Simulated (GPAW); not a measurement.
Runs of GPAW 26.7.0 on TiTe2. Symmetry: P-3m1, No. 164, trigonal system. The conventional cell has a = 3.777 Å, b = 3.777 Å, c = 6.498 Å, α = 90.00°, β = 90.00°, γ = 120.00°. Around Te (site symmetry 3m) lie 3 Ti at 2.77 Å. Ti (site symmetry -3m) is surrounded by 6 Te at 2.77 Å. 

```csv
task,level,potentials or basis,spin,cell,k mesh,cutoff (eV),smearing,maxiter,optimizer,fmax,max steps,target pressure,other keys,gap on the mesh (eV),pressure (GPa),largest force (eV/Å)
relaxation of cell and atoms,PBEsol+D4,"PAW data sets generated in the run's folder for this functional, pw",off,relaxed to 1 GPa,6 × 6 × 3,600,fermi-dirac 0.05 eV,150,BFGS,0.02 eV/Å,40,1 GPa,-,none,1.0,0.01
relaxation of cell and atoms,WC,"PAW data sets generated in the run's folder for this functional, pw",off,relaxed,6 × 6 × 3,600,fermi-dirac 0.05 eV,150,BFGS,0.01 eV/Å,100,-,-,none,0.0,-
phonons,PBEsol+D3,"PAW data sets generated in the run's folder for this functional, pw",off,relaxed,8 × 8 × 4,510,fermi-dirac 0.025 eV,75,-,-,-,-,"several, not listed",none,0.0,-
band structure,LDA,"PAW data sets generated in the run's folder for this functional, pw",off,as given,6 × 6 × 3,600,fermi-dirac 0.05 eV,150,-,-,-,-,-,-,(a),0.38
band structure,M06-L,"GPAW PAW data sets (gpaw-data 1.2.1), pw","SOC, no magnetisation",as given,6 × 6 × 3,600,fermi-dirac 0.05 eV,150,-,-,-,-,-,-,0.7,0.01
```

Question: Fill in the values left out.

Answer: (a) -4.6.

Caveats: the real-space grid changes only in steps as the cell moves (some runs); this functional lacks dispersion, which binds the layers, so the pressure and a relaxed spacing across them are unreliable (some runs); the cutoff is short for stress and forces, so pressures can be off by a GPa or more (some runs); spin-orbit coupling is left out, which moves the levels of the heavy elements (some runs); spin-orbit coupling was added after a scalar SCF, so levels and gaps hold it while energy, forces, pressure and moments don't (some runs); this program's spin-orbit splittings come out too wide for heavy elements (some runs); the PAW data sets were made with another functional, which shifts forces and pressure a little (some runs).

A k mesh can miss the band edges, and rows without SOC leave out spin-orbit coupling on Te.

A gap of «none» marks a metal or a gap under the smearing width.

Runs at the PBE level aren't shown here.

Wall times: LDA band structure (3 atoms), 2 min; WC cell relaxation (3 atoms), 4.3 min; PBEsol+D4 cell relaxation (3 atoms), 5.3 min; M06-L band structure (3 atoms), 8.7 min; PBEsol+D3 phonon run, 18 min. They ran on one thread of Arm Neoverse V1. The times give a sense of scale, and aren't a controlled comparison. The hosts were shared with other jobs, which can slow a run.
